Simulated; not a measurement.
**MoPd: do energies and stresses tell the same story?**

The calculation used DFT r2SCAN, scalar-relativistic, plane waves, PAW.

Settings: cutoff 500 eV, Γ-centred mesh 18×18×10 on the computed 2-atom cell, Gaussian smearing of 0.10 eV; no spin polarisation.

Relaxed cell: P-6m2, a = 2.759 Å, b = 2.759 Å, c = 4.556 Å, α = 90.00°, β = 90.00°, γ = 120.00°, 2 atoms in the primitive cell. Whether it is the stable form of this composition wasn't checked.

Energies at zero smearing and pressures from the stress tensor, at volumes with shape and atoms relaxed:
| V (Å³/atom) | E − E(first) (meV/atom) | P (GPa) |
| --- | --- | --- |
| 14.116 | 0.00 | 17.29 |
| 14.567 | -35.00 | 7.90 |
| 15.017 | -45.71 | -0.01 |
| 15.468 | -35.96 | -6.67 |
| 15.918 | -9.01 | -12.27 |

Q: Check P = −dE/dV between neighbouring volumes, and get the bulk modulus from the pressures alone.

A: With 1 eV/Å³ = 160.2 GPa:
| middle V (Å³/atom) | −ΔE/ΔV (GPa) | mean P (GPa) |
| --- | --- | --- |
| 14.341 | 12.448 | 12.596 |
| 14.792 | 3.809 | 3.943 |
| 15.242 | -3.467 | -3.343 |
| 15.693 | -9.586 | -9.471 |

The two differ by 0.15 GPa at most. The mean of two end pressures misses the average over a step by about ΔV² P″/12, up to 0.13 GPa here; with that taken off 0.03 GPa remains. The stress is the derivative of the free energy, not of the energy at zero smearing, and with free energies 0.00 GPa remains. Around V = 15.017 Å³/atom, the two neighbours give B = −V ΔP/ΔV = 15.017 × 14.57 / 0.901 = 242.9 GPa, against B0 = 242.0 GPa from the Birch–Murnaghan fit of the energies.

Wall-clock times with 2 atoms in the input, where recorded: r2SCAN fixed-volume relaxation (4 runs), 64 to 94 s each; r2SCAN single point, 1.7 min. They ran on one thread of Arm Neoverse V1. Launch command: `dft run input.yaml --threads 1 --pin off --max-ram 2560MiB --backend cpu --events-out ev --progress --plain --runs-dir out`. This isn't a like-for-like benchmark. The hosts were shared with other jobs. The program was a development build.
